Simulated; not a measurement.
This input for Gd2CCl was spoiled on purpose:

```yaml
crystal:
  lattice:
    - [1.848423554098, 1.067187836518, 6.876062487003]
    - [-1.848423554098, 1.067187836518, 6.876062487003]
    - [0.0, -2.134375673086, 6.876062486995]
  atoms:
    - { symbol: C, position: [0.5, 0.5, 0.5] }
    - { symbol: Cl, position: [0.0, 0.0, 0.0] }
    - { symbol: Gd, position: [0.7701201642, 0.7701201642, 0.7701201642], spin: 7.0 }
    - { symbol: Gd, position: [0.2298798358, 0.2298798358, 0.2298798358], spin: 7.0 }
basis:
  ecutwfc: 420
  ecutrho_ratio: 4
kpoints:
  mp_grid: { grid: [10, 10, 10] }
hamiltonian:
  xc: pbe
scf:
  occupations: { method: gaussian, width: 0.05 }
  max_iter: 100
output:
  forces: true
  stress: true
magnetization:
  spin_polarized: true
total_charge: 0.5
```

Launched as:
```sh
dft run input.yaml --threads 2 --pin off --max-ram 2662MiB --backend cpu --events-out ev --progress --plain --runs-dir out
```

Q: What is wrong with it?

A: A charge that the system can't hold. Against the sound input: total_charge: 0.5 (the cap on iterations is only a precaution).

What the program printed:

SCF trace (energy estimate counted from the last row):
```
iteration   ΔE (eV)  density residual (eV)  M (μB)
        1   -17.954                 1.68e2  13.366
        2    -5.721                 4.09e1  13.202
        3    -1.862                 7.80e0  13.619
        4    -0.671                 3.34e0  13.860
        5    -0.169                6.05e-1  14.191
        6    -0.042                2.02e-1  14.293
        7    -0.010                8.50e-2  14.323
        8    -0.011                4.52e-2  14.326
        9    -0.005                1.77e-2  14.326
       10  -3.2e-05                4.14e-3  14.326
       11  -1.9e-04                6.01e-4  14.323
       12   8.0e-06                1.86e-5  14.322
       13   1.0e-06                1.78e-6  14.321
       14     0.000                3.34e-7  14.321
       15     0.000                3.50e-8  14.321
```

```
SCF 1 converged in 15 iterations: F = -20005.798451 eV  dr2 = 3.50e-8
SCF converged after 15 iterations
Magnetization: 14.3208 μB (30.4104 up, 16.0896 down)
Absolute magnetization: 14.5794 μB (∫|ρ↑−ρ↓|, with the PAW one-centre terms)
Per-site moments (μB) at R_I (Å): [(-0.11991, 1.03174), (-0.00070, 1.24502), (6.91263, 1.03174), (6.91263, 1.03174)]
Free energy (F): -20005.798451 eV
E sigma→0 (E₀):  -20005.797733 eV
Entropy (-TS):   -0.001436 eV (-0.359 meV/atom)
Fermi energy:    12.968337 eV
--- Forces (eV/Å), atoms counted from 1 ---
  atom   1  C      0.00000000     0.00000000     0.00000000
  atom   2  Cl     0.00000000     0.00000000     0.00000000
  atom   3  Gd     0.00000000     0.00000000    -0.42606887
  atom   4  Gd     0.00000000     0.00000000     0.42606887
--- Stress (GPa, compression-positive) ---
        5.867886       0.000000       0.000000
        0.000000       5.867886       0.000000
        0.000000       0.000000       5.562158
  P = ⅓ Tr σ = 5.7660 GPa (57.660 kbar)
```

The run converged all the same; its pressure of 6 GPa shows the fault against the sound run's. The net charge is balanced by a uniform background. It ran for 39 s on 2 threads of Arm Neoverse V2, with other jobs on the host, peak memory 0.74 GiB. The run before the change (PBE, 420 eV, 10×10×10 mesh) gave:

```tsv
run	P (GPa)	gap on the mesh (eV)	cell moment (μB)	largest force component (eV/Å)
sound	0.0	metal	14.38	0.007
spoiled	5.8	metal	14.32	0.426
```

The two runs also differ in their start: the sound one had the moments 0.00, 0.00, 7.60, 7.60 μB typed, and went on from the state of an earlier run.

The chain of runs began from a structure of the Materials Project database, expanded in volume; all values here are this work's own. Such entries can be computed or ordered models and not known phases.

Of that run: Without a U the 4f levels of Gd lie too near the Fermi level, so their share of the states there, and what hangs on it, is overstated. The run wasn't fully tested for a lower electronic state. The moments were started parallel, and the real magnetic order may be another.
